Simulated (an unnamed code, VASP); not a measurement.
Two plane-wave programs on HgS

The input INCAR:

```
SYSTEM = HgS
AGGAC = 1.0
AGGAX = 1.0
ALDAC = 0.0
ALDAX = 1.0
ALGO = Normal
EDIFF = 1E-6
EDIFFG = -0.02
ENCUT = 600
GGA = B5
IBRION = 2
ISIF = 3
ISMEAR = -1
IVDW = 12
LASPH = .TRUE.
LCHARG = .FALSE.
LREAL = .FALSE.
LWAVE = .FALSE.
NELM = 60
NSW = 60
PREC = Accurate
SIGMA = 0.05
VDW_A1 = 0.4298
VDW_A2 = 4.2359
VDW_S6 = 1.0
VDW_S8 = 2.6996
```

Contents of KPOINTS:

```
k-points
0
G
  8 8 8
  0 0 0
```

The input POSCAR:

```
HgS
1.0
    0.0000000000      2.9258500000      2.9258500000
    2.9258500000      0.0000000000      2.9258500000
    2.9258500000      2.9258500000      0.0000000000
Hg S
1 1
Direct
    0.0000000000      0.0000000000      0.0000000000
    0.7500000000      0.7500000000      0.7500000000
```

The input input.yaml:

```yaml
crystal:
  lattice:
    - [0.0, 2.92585, 2.92585]
    - [2.92585, 0.0, 2.92585]
    - [2.92585, 2.92585, 0.0]
  atoms:
    - { symbol: Hg, position: [0.0, 0.0, 0.0] }
    - { symbol: S, position: [0.75, 0.75, 0.75] }
hamiltonian:
  xc: blyp
  pseudopotentials: { kind: paw }
  dispersion: d3bj
kpoints:
  mp_grid: { grid: [8, 8, 8] }
scf:
  occupations: { method: fermi_dirac, width: 0.05 }
output:
  forces: true
  stress: true
relax:
  f_tol: 0.01
  max_steps: 40
  cell: { stress_tol: 0.05 }
```

Measurements of this composition are mostly on another form, of space group No. 152.

Alike in both runs: task relaxation of cell and atoms; functional BLYP; dispersion D3(BJ); k mesh 8 × 8 × 8; occupations fermi-dirac, width 0.05 eV; no spin polarisation.

```csv
,VASP,unnamed code
version,VASP 6.6.1,unnamed code
potentials or method,"VASP PAW PBE potentials, release 64 (Hg, S)",unnamed-code PAW
plane-wave cutoff (eV),600,420
valence electrons in the cell,18,26
```

The unnamed code gave:

- relaxed volume (Å³/atom): 26.38
- relaxed cell length with the largest relative difference (Å): 4.210
- energy change over the relaxation (meV/atom): -13

Problem. Estimate VASP's values.

Solution. Relaxed volume (Å³/atom): 26.60; relaxed cell length with the largest relative difference (Å): 4.222; energy change over the relaxation (meV/atom): -17.

The two sets of potentials don't hold the same shells in valence.

Caveats: the PAW data sets were made with another functional, which shifts forces and pressure a little (VASP); pairwise dispersion overbinds metals, which lowers pressure and volume (VASP); the plane-wave basis is chosen anew once the cell has moved, so the energies of steps on either side of that aren't comparable (unnamed code); the PAW data sets come from PBE, with cores solved anew for the run's functional, which leaves a small shift of forces and pressure (unnamed code). The runs have no spin-orbit coupling, so splittings on Hg are missing. Zero-point motion and thermal expansion aren't in these numbers.

How long it took:

|  | VASP | unnamed code |
| --- | --- | --- |
| wall time | not given | 8.1 s |
| run on | 1 core | 2 threads |
| processor | AMD EPYC 7R43 (Zen 3) | Intel Xeon at 2.5 GHz (Skylake/Cascade Lake) |
| launch command | `mpirun -np 1 vasp_std > vasp.out` | `dft run input.yaml --threads 2 --pin off --max-ram 5632MiB --backend cpu --events-out ev --progress --plain --runs-dir out` |

Each run was timed once on a host shared with other jobs, which can slow it. The unnamed code's time covers its whole relaxation, of 3 steps. The unnamed code was a development build.
